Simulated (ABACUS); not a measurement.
# Ca (Im-3m) in ABACUS: a series of runs

One crystal, Ca, is run at these levels: PBE; tasks: equation of state.

Program: ABACUS 3.10.1. These are calculated values, not measurements. Logs are shortened: lines on timing, memory, paths and dates and some standing lists are left out, and cuts for length are marked.

## (1) Starting point

The structure is cubic, space group Im-3m (No. 229). Conventional cell: a = 4.480 Å, b = 4.480 Å, c = 4.480 Å, α = 90.00°, β = 90.00°, γ = 90.00°. Ca (site symmetry m-3m) is surrounded by 8 Ca at 3.88 Å.

This isn't the form of Ca at room conditions, which is fcc.

## (2) Equation of state, PBE, 42.26 Å³/atom (volume scaled by 0.94)

The input, INPUT:

```
INPUT_PARAMETERS
suffix              Ca
calculation         scf
basis_type          lcao
pseudo_dir          ./
orbital_dir         ./
symmetry            1
dft_functional      pbe
ecutwfc             100
pseudo_rcut         10
nspin               1
nbands              9
ks_solver           genelpa
smearing_method     fd
smearing_sigma      0.00367493
scf_thr             1e-07
scf_nmax            100
mixing_type         broyden
mixing_beta         0.7
cal_force           1
cal_stress          1
out_mul             1
```

The input, STRU:

```
ATOMIC_SPECIES
Ca 40.0780 Ca.upf

NUMERICAL_ORBITAL
Ca_confined-atom_9au_4s3p3d1f.orb

LATTICE_CONSTANT
1.8897261246

LATTICE_VECTORS
-2.1942728835 2.1942728835 2.1942728835
2.1942728835 -2.1942728835 2.1942728835
2.1942728835 2.1942728835 -2.1942728835

ATOMIC_POSITIONS
Direct

Ca
0.0
1
0.0000000000 0.0000000000 0.0000000000 1 1 1
```

The input, KPT:

```
K_POINTS
0
Gamma
8 8 8 0 0 0
```

Potentials or basis: PseudoDojo NC SR 0.4.1 PBE standard, TZDP LCAO (the cutoffs set its grid).

Started as:

```
OMP_NUM_THREADS=1 mpirun -np 4 abacus > log
```

running log:

```text
ABACUS v3.10.1

               Atomic-orbital Based Ab-initio Computation at UStc

 ------------------------------------------------------------------------------------

 READING GENERAL INFORMATION
                           global_out_dir = OUT.Ca/
                           global_in_card = INPUT
                               pseudo_dir = ./
                              orbital_dir = ./
                                    DSIZE = 4
                                    GSIZE = 1

 READING UNITCELL INFORMATION
                                    ntype = 1
                  lattice constant (Bohr) = 1.88973
              lattice constant (Angstrom) = 1

 READING ATOM TYPE 1
                               atom label = Ca
                      L=0, number of zeta = 4
                      L=1, number of zeta = 3
                      L=2, number of zeta = 3
                      L=3, number of zeta = 1
             number of atom for this type = 1

                        TOTAL ATOM NUMBER = 1
DIRECT COORDINATES
    atom                   x                   y                   z     mag                  vx                  vy                  vz
taud_Ca1            0.0000000000        0.0000000000        0.0000000000  0.0000        0.0000000000        0.0000000000        0.0000000000

                          Volume (Bohr^3) = 285.186
                             Volume (A^3) = 42.2602

 Lattice vectors: (Cartesian coordinate: in unit of a_0)
             -2.19427            +2.19427            +2.19427
             +2.19427            -2.19427            +2.19427
             +2.19427            +2.19427            -2.19427
 Reciprocal vectors: (Cartesian coordinate: in unit of 2 pi/a_0)
                   +0           +0.227866           +0.227866
            +0.227866                  +0           +0.227866
            +0.227866           +0.227866                  +0
 The esolver type has been set to : ksdft_lcao

                PAO radial cut off (Bohr) = 10

 Read in pseudopotential file is Ca.upf
                     pseudopotential type = NC
          exchange-correlation functional = PBE
                 nonlocal core correction = 1
                        valence electrons = 10
                                     lmax = 2
                           number of zeta = 3
                     number of projectors = 6
                           L of projector = 0
                           L of projector = 0
                           L of projector = 1
                           L of projector = 1
                           L of projector = 2
                           L of projector = 2
     initial pseudo atomic orbital number = 5

 SETUP THE ELECTRONS NUMBER
            electron number of element Ca = 10
      total electron number of element Ca = 10
            AUTOSET number of electrons:  = 10
                           occupied bands = 5
                                   NLOCAL = 35
                                   NBANDS = 9
                                   NBANDS = 9
                                   NLOCAL = 35

%%%%%%%%%%%%%%%%%%%%%%%%%%%%%%%%%%%%%%%%%%%%%%%%%%%%%%%%%%%%%%%%%%%%%%%%%%%%%%%%%%%%%%%%%%%%%%%%%%%%%%%%%%
 Warning: the number of valence electrons in pseudopotential > 2 for Ca: [Ar] 4s2
 Pseudopotentials with additional electrons can yield (more) accurate outcomes, but may be less efficient.
 If you're confident that your chosen pseudopotential is appropriate, you can safely ignore this warning.
%%%%%%%%%%%%%%%%%%%%%%%%%%%%%%%%%%%%%%%%%%%%%%%%%%%%%%%%%%%%%%%%%%%%%%%%%%%%%%%%%%%%%%%%%%%%%%%%%%%%%%%%%%

 SETUP THE PLANE WAVE BASIS
 energy cutoff for charge/potential (unit:Ry) = 400
            fft grid for charge/potential = [ 45, 45, 45 ]
                        fft grid division = [ 3, 3, 3 ]
        big fft grid for charge/potential = [ 15, 15, 15 ]
                                     nbxx = 900
                                     nrxx = 24300

 SETUP PLANE WAVES FOR CHARGE/POTENTIAL
                    number of plane waves = 38511
                         number of sticks = 1547

 PARALLEL PW FOR CHARGE/POTENTIAL
     PROC   COLUMNS(POT)             PW
        1            386           9627
        2            387           9628
        3            387           9628
        4            387           9628
 --------------- sum -------------------
[... 45 lines left out ...]
                       right hand lattice = 1
(for reciprocal lattice: )
                             BRAVAIS TYPE = 3
                     BRAVAIS LATTICE NAME = 03. Cubic F (face-centered)
                                    ibrav = 3
                       right hand lattice = 1
(for k-lattice: )
                             BRAVAIS TYPE = 3
                     BRAVAIS LATTICE NAME = 03. Cubic F (face-centered)
                                    ibrav = 3
                       right hand lattice = 1
                        ROTATION MATRICES = 48
                               nkstot_ibz = 29
K-POINTS REDUCTION ACCORDING TO SYMMETRY
     IBZ    DIRECT_X    DIRECT_Y    DIRECT_Z  WEIGHT  ibz2bz
       1  0.00000000  0.00000000  0.00000000  0.0020       0
       2 -0.12500000  0.12500000  0.00000000  0.0234       1
       3 -0.25000000  0.25000000  0.00000000  0.0234       2
       4 -0.37500000  0.37500000  0.00000000  0.0234       3
       5  0.50000000  0.50000000  0.00000000  0.0117       4
       6 -0.25000000  0.12500000  0.12500000  0.0469       9
[... 21 lines left out ...]
      28  0.50000000  0.50000000  0.37500000  0.0234     228
      29  0.50000000  0.50000000  0.50000000  0.0020     292

                               nkstot now = 29
[... K-POINTS DIRECT COORDINATES: 29 rows ...]

           k-point number in this process = 29
       minimum distributed K point number = 29
[... stars of the k points ...]

[... K-POINTS CARTESIAN COORDINATES: 29 rows ...]

[... K-POINTS DIRECT COORDINATES: 29 rows ...]

 SETUP PLANE WAVES FOR WAVE FUNCTIONS
     energy cutoff for wavefunc (unit:Ry) = 100
              fft grid for wave functions = [ 45, 45, 45 ]
                    number of plane waves = 6963
                         number of sticks = 487

 PARALLEL PW FOR WAVE FUNCTIONS
     PROC   COLUMNS(POT)             PW
        1            122           1742
        2            121           1740
        3            122           1741
        4            122           1740
 --------------- sum -------------------
        4            487           6963

 SET NONLOCAL PSEUDOPOTENTIAL PROJECTORS
 max number of nonlocal projetors among all species is 6

 -------------------------------------------
 SELF-CONSISTENT
 -------------------------------------------

 SETUP SEARCHING RADIUS FOR PROGRAM TO SEARCH ADJACENT ATOMS
                  longest orb rcut (Bohr) = 9
   longest nonlocal projector rcut (Bohr) = 1.9
                     search radius (Bohr) = 21.8
              searching radius is (Bohr)) = 21.8
         searching radius unit is (Bohr)) = 1.89
                         PeriodicBoundary = 1
                        Radius(unit:lat0) = 11.5
                                   glayer = [ 5, 5, 5 ]
                             glayer_minus = [ 4, 4, 4 ]

Find the coordinate range of the input atom(unit:lat0).
                                  min_tau = [ -26.3, -26.3, -26.3 ]
                                  max_tau = [ 26.3, 26.3, 26.3 ]
                                BoxNumber = [ 9, 9, 9 ]

 SETUP EXTENDED REAL SPACE GRID FOR GRID INTEGRATION
                          real space grid = [ 45, 45, 45 ]
                 big cell numbers in grid = [ 15, 15, 15 ]
             meshcell numbers in big cell = [ 3, 3, 3 ]
                        extended fft grid = [ 24, 24, 24 ]
                dimension of extened grid = [ 64, 64, 64 ]
                            UnitCellTotal = 125
              Atom number in sub-FFT-grid = 1
    Local orbitals number in sub-FFT-grid = 35
                                ParaV.nnr = 21060
                                 init_chg = atomic

 LCAO ALGORITHM --------------- ION=   1  ELEC=   1--------------------------------

 Density error is 0.0228893638165
----------------------------------------------------------
     Energy           Rydberg                 eV
----------------------------------------------------------
 E_KohnSham     -77.4220231699       -1053.3806657981
 E_Harris       -77.2744538829       -1051.3728826457
 E_Fermi        0.3693385056         5.0251081667
----------------------------------------------------------
[... 69 lines left out ...]
 Density error is 1.50033335622e-08
----------------------------------------------------------
     Energy           Rydberg                 eV
----------------------------------------------------------
 E_KohnSham     -77.4222402573       -1053.3836194244
 E_KS(sigma->0) -77.4217434810       -1053.3768604363
 E_Harris       -77.4222401115       -1053.3836174402
 E_band         -12.8149051391       -174.3557292215
 E_one_elec     -38.8548033670       -528.6467204607
 E_Hartree      19.9032584999        270.7977243661
 E_xc           -14.5872973031       -198.4703617415
 E_Ewald        -43.8824045346       -597.0507436120
 E_entropy(-TS) -0.0009935526        -0.0135179762
 E_descf        0.0000000000         0.0000000000
 E_exx          0.0000000000         0.0000000000
 E_Fermi        0.3708931208         5.0462597925
----------------------------------------------------------

 charge density convergence is achieved
 final etot is -1053.3836194 eV
 EFERMI = 5.0462597925 eV

 STATE ENERGY(eV) AND OCCUPATIONS    NSPIN == 1
 1/29 kpoint (Cartesian) = 0.0000 0.0000 0.0000 (1219 pws)
       1       -36.9927     0.00390625
       2       -17.9064     0.00390625
       3       -17.9064     0.00390625
       4       -17.9064     0.00390625
       5        1.00172     0.00390625
       6        7.37285    2.41703e-23
       7        7.37285    2.41703e-23
       8        7.37285    2.41703e-23
       9        8.43198    1.52673e-32
[... 45 lines left out ...]
 6/29 kpoint (Cartesian) = 0.056966 -0.028483 -0.028483 (1214 pws)
       1       -36.9869      0.0937500
       2       -17.9613      0.0937500
       3       -17.9212      0.0937500
       4       -17.9113      0.0937500
       5        1.81634      0.0937500
       6        6.86771    1.41592e-17
       7        6.93920    3.38904e-18
       8        7.98643    2.71630e-27
       9        8.12168    1.81643e-28

[... levels at 23 further k points ...]

 correction force for each atom along direction 1 is 1.18908e-13
 correction force for each atom along direction 2 is 1.26448e-13
 correction force for each atom along direction 3 is -1.91189e-14
------------------------------------------------------------------------------------------
 TOTAL-FORCE (eV/Angstrom)
------------------------------------------------------------------------------------------
                       Ca1         0.0000000000         0.0000000000         0.0000000000
------------------------------------------------------------------------------------------

----------------------------------------------------------------
 TOTAL-STRESS (KBAR)
----------------------------------------------------------------
        -0.0731852350        -0.0000000000        -0.0000000000
        -0.0000000000        -0.0731852350         0.0000000000
         0.0000000000         0.0000000000        -0.0731852350
----------------------------------------------------------------
 TOTAL-PRESSURE: -0.073185 KBAR

 --------------------------------------------
 !FINAL_ETOT_IS -1053.3836194243622231 eV
 --------------------------------------------
```

Run time: 7.3 s. Hardware: 4 MPI ranks of Intel Xeon at 2.60GHz (Ice Lake), shared host; peak memory 0.44 GiB.

What came out:

```yaml
Free_energy: -1053.3836 eV
Pressure: 0.0 GPa
Band_gap_on_the_k_mesh: none (metal or under the smearing width)
```

Caveat: the atomic orbitals were generated for these runs and aren't a published set; the cell was measured hot, at 740 K; the basis of atomic orbitals isn't converged, which shifts pressures, moduli and gaps.

## (3) Equation of state, PBE, 43.16 Å³/atom (volume scaled by 0.96)

INPUT is that of step 2.

The input, STRU:

```
ATOMIC_SPECIES
Ca 40.0780 Ca.upf

NUMERICAL_ORBITAL
Ca_confined-atom_9au_4s3p3d1f.orb

LATTICE_CONSTANT
1.8897261246

LATTICE_VECTORS
-2.2097260186 2.2097260186 2.2097260186
2.2097260186 -2.2097260186 2.2097260186
2.2097260186 2.2097260186 -2.2097260186

ATOMIC_POSITIONS
Direct

Ca
0.0
1
0.0000000000 0.0000000000 0.0000000000 1 1 1
```

KPT is that of step 2.

Potentials or basis: PseudoDojo NC SR 0.4.1 PBE standard, TZDP LCAO (the cutoffs set its grid).

Started as:

```
OMP_NUM_THREADS=1 mpirun -np 4 abacus > log
```

It took 7.4 s on 4 MPI ranks of Intel Xeon at 2.60GHz (Ice Lake), shared host; peak memory 0.44 GiB.

Results (log left out):

```yaml
Free_energy: -1053.3826 eV
Pressure: -0.3 GPa
Band_gap_on_the_k_mesh: none (metal or under the smearing width)
```

Caveat: the atomic orbitals were generated for these runs and aren't a published set; the cell was measured hot, at 740 K; the basis of atomic orbitals isn't converged, which shifts pressures, moduli and gaps.

## (4) Equation of state, PBE, 44.06 Å³/atom (volume scaled by 0.98)

INPUT is that of step 3.

The input, STRU:

```
ATOMIC_SPECIES
Ca 40.0780 Ca.upf

NUMERICAL_ORBITAL
Ca_confined-atom_9au_4s3p3d1f.orb

LATTICE_CONSTANT
1.8897261246

LATTICE_VECTORS
-2.2249659900 2.2249659900 2.2249659900
2.2249659900 -2.2249659900 2.2249659900
2.2249659900 2.2249659900 -2.2249659900

ATOMIC_POSITIONS
Direct

Ca
0.0
1
0.0000000000 0.0000000000 0.0000000000 1 1 1
```

KPT is that of step 3.

Started as:

```
OMP_NUM_THREADS=1 mpirun -np 4 abacus > log
```

Run time: 7.3 s. Hardware: 4 MPI ranks of Intel Xeon at 2.60GHz (Ice Lake), shared host; peak memory 0.44 GiB.

The run converged. Its results:

- Free energy: -1053.3799 eV
- Pressure: -0.7 GPa
- Band gap on the k mesh: none (metal or under the smearing width)

Caveat: the atomic orbitals were generated for these runs and aren't a published set; the cell was measured hot, at 740 K; the basis of atomic orbitals isn't converged, which shifts pressures, moduli and gaps.

## (5) Equation of state, PBE, 44.96 Å³/atom

INPUT is that of step 4.

The input, STRU:

```
ATOMIC_SPECIES
Ca 40.0780 Ca.upf

NUMERICAL_ORBITAL
Ca_confined-atom_9au_4s3p3d1f.orb

LATTICE_CONSTANT
1.8897261246

LATTICE_VECTORS
-2.2400000000 2.2400000000 2.2400000000
2.2400000000 -2.2400000000 2.2400000000
2.2400000000 2.2400000000 -2.2400000000

ATOMIC_POSITIONS
Direct

Ca
0.0
1
0.0000000000 0.0000000000 0.0000000000 1 1 1
```

KPT is that of step 4.

Started as:

```
OMP_NUM_THREADS=1 mpirun -np 4 abacus > log
```

Wall time 7 s (4 MPI ranks of Intel Xeon at 2.60GHz (Ice Lake), shared host); peak memory 0.44 GiB.

Results (log left out):

* Free energy: -1053.3754 eV
* Pressure: -0.9 GPa
* Band gap on the k mesh: none (metal or under the smearing width)

Caveat: the atomic orbitals were generated for these runs and aren't a published set; the cell was measured hot, at 740 K; the basis of atomic orbitals isn't converged, which shifts pressures, moduli and gaps.

## (6) Equation of state, PBE, 45.86 Å³/atom (volume scaled by 1.02)

INPUT is that of step 5.

The input, STRU:

```
ATOMIC_SPECIES
Ca 40.0780 Ca.upf

NUMERICAL_ORBITAL
Ca_confined-atom_9au_4s3p3d1f.orb

LATTICE_CONSTANT
1.8897261246

LATTICE_VECTORS
-2.2548348694 2.2548348694 2.2548348694
2.2548348694 -2.2548348694 2.2548348694
2.2548348694 2.2548348694 -2.2548348694

ATOMIC_POSITIONS
Direct

Ca
0.0
1
0.0000000000 0.0000000000 0.0000000000 1 1 1
```

KPT is that of step 5.

Potentials or basis: PseudoDojo NC SR 0.4.1 PBE standard, TZDP LCAO (the cutoffs set its grid).

Started as:

```
OMP_NUM_THREADS=1 mpirun -np 4 abacus > log
```

It took 6.6 s on 4 MPI ranks of Intel Xeon at 2.60GHz (Ice Lake), shared host; peak memory 0.44 GiB.

The run converged. Its results:

```
Free energy            : -1053.3694 eV
Pressure               : -1.2 GPa
Band gap on the k mesh : none (metal or under the smearing width)
```

Caveat: the atomic orbitals were generated for these runs and aren't a published set; the cell was measured hot, at 740 K; the basis of atomic orbitals isn't converged, which shifts pressures, moduli and gaps.

## (7) Equation of state, PBE, 46.76 Å³/atom (volume scaled by 1.04)

INPUT is that of step 6.

The input, STRU:

```
ATOMIC_SPECIES
Ca 40.0780 Ca.upf

NUMERICAL_ORBITAL
Ca_confined-atom_9au_4s3p3d1f.orb

LATTICE_CONSTANT
1.8897261246

LATTICE_VECTORS
-2.2694770646 2.2694770646 2.2694770646
2.2694770646 -2.2694770646 2.2694770646
2.2694770646 2.2694770646 -2.2694770646

ATOMIC_POSITIONS
Direct

Ca
0.0
1
0.0000000000 0.0000000000 0.0000000000 1 1 1
```

KPT is that of step 6.

Started as:

```
OMP_NUM_THREADS=1 mpirun -np 4 abacus > log
```

Run time: 6.6 s. Hardware: 4 MPI ranks of Intel Xeon at 2.60GHz (Ice Lake), shared host; peak memory 0.44 GiB.

The run converged. Its results:

```
Free energy            : -1053.3620 eV
Pressure               : -1.4 GPa
Band gap on the k mesh : none (metal or under the smearing width)
```

Caveat: the atomic orbitals were generated for these runs and aren't a published set; the cell was measured hot, at 740 K; the basis of atomic orbitals isn't converged, which shifts pressures, moduli and gaps.

## (8) Equation of state, PBE, 47.66 Å³/atom (volume scaled by 1.06)

INPUT is that of step 7.

The input, STRU:

```
ATOMIC_SPECIES
Ca 40.0780 Ca.upf

NUMERICAL_ORBITAL
Ca_confined-atom_9au_4s3p3d1f.orb

LATTICE_CONSTANT
1.8897261246

LATTICE_VECTORS
-2.2839327222 2.2839327222 2.2839327222
2.2839327222 -2.2839327222 2.2839327222
2.2839327222 2.2839327222 -2.2839327222

ATOMIC_POSITIONS
Direct

Ca
0.0
1
0.0000000000 0.0000000000 0.0000000000 1 1 1
```

KPT is that of step 7.

Started as:

```
OMP_NUM_THREADS=1 mpirun -np 4 abacus > log
```

Wall time 6.5 s (4 MPI ranks of Intel Xeon at 2.60GHz (Ice Lake), shared host); peak memory 0.44 GiB.

The run converged. Its results:

* Free energy: -1053.3532 eV
* Pressure: -1.7 GPa
* Band gap on the k mesh: none (metal or under the smearing width)

Caveat: the atomic orbitals were generated for these runs and aren't a published set; the cell was measured hot, at 740 K; the basis of atomic orbitals isn't converged, which shifts pressures, moduli and gaps.

## (9) Equation of state, PBE

Potentials or basis: PseudoDojo NC SR 0.4.1 PBE standard, TZDP LCAO (the cutoffs set its grid).

This step only gathers the single runs of the series.

What came out:

- Equilibrium volume: 42.25 Å³/atom (rough: see the caveat)
- Bulk modulus: 16.5 GPa (rough)

Energy against volume, from the lowest point:
```tsv
volume (Å³/atom)	energy (meV/atom)
42.260	0.00
43.159	0.98
44.059	3.75
44.958	8.26
45.857	14.26
46.756	21.67
47.655	30.44
```

Caveat: the atomic orbitals were generated for these runs and aren't a published set; the minimum lies near or beyond the end of the volumes run; the cell was measured hot, at 740 K; the basis of atomic orbitals isn't converged, which shifts pressures, moduli and gaps.
